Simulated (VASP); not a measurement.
GaAs:

```
As Ga
1.0
     3.99359    0.00000    0.00000
    -1.99680    3.45855    0.00000
     0.00000    0.00000    6.58611
As Ga
2 2
Direct
  0.66667 0.33333 0.87402
  0.33333 0.66667 0.37402
  0.66667 0.33333 0.49998
  0.33333 0.66667 0.99998
```

Measurements of this composition are mostly on another form, of space group No. 216.

- Program: VASP 6.6.1
- Task: relaxation of cell and atoms
- Functional: PBE
- Dispersion: TS
- Potentials or basis: VASP PAW PBE potentials, release 64 (As, Ga_d)
- Cutoff: 600 eV
- k mesh: 8 × 8 × 4
- Occupations: fermi-dirac, width 0.05 eV
- Spin: no spin polarisation

At the start: pressure 2.1 GPa; volume 22.74 Å³/atom.

Task: How do energy, volume and symmetry change on relaxing?

Result: Over 6 steps the energy falls by 4.5 meV/atom and the volume is 23.41 Å³/atom (+2.9 %); space group P6_3mc (No. 186, to 0.05 Å).

The path:
```csv
step,energy change (eV),largest force (eV/Å),pressure (GPa),volume (Å³)
1,0.0000,0.0580,2.06,90.97
2,-0.0150,0.0098,-0.84,94.88
3,-0.0179,0.0246,-0.05,93.73
4,-0.0179,0.0251,0.03,93.67
5,-0.0181,0.0123,0.01,93.65
6,-0.0181,0.0062,0.01,93.64
```

Final structure:
```xyz
4
Lattice="4.0278 0.0000 0.0000 -2.0139 3.4881 0.0000 0.0000 0.0000 6.6654" Properties=species:S:1:pos:R:3 pbc="T T T"
As    2.0139    1.1627    5.8220
As    0.0000    2.3254    2.4893
Ga    2.0139    1.1627    3.3362
Ga    0.0000    2.3254    0.0035
```

The VASP run behind this (4 atoms in its input) took 3.5 min of wall time on one MPI rank of Intel Xeon Platinum 8488C (Sapphire Rapids). The command was `mpirun -np 1 vasp_std > vasp.out`. The host was shared with other jobs, which can slow a run.
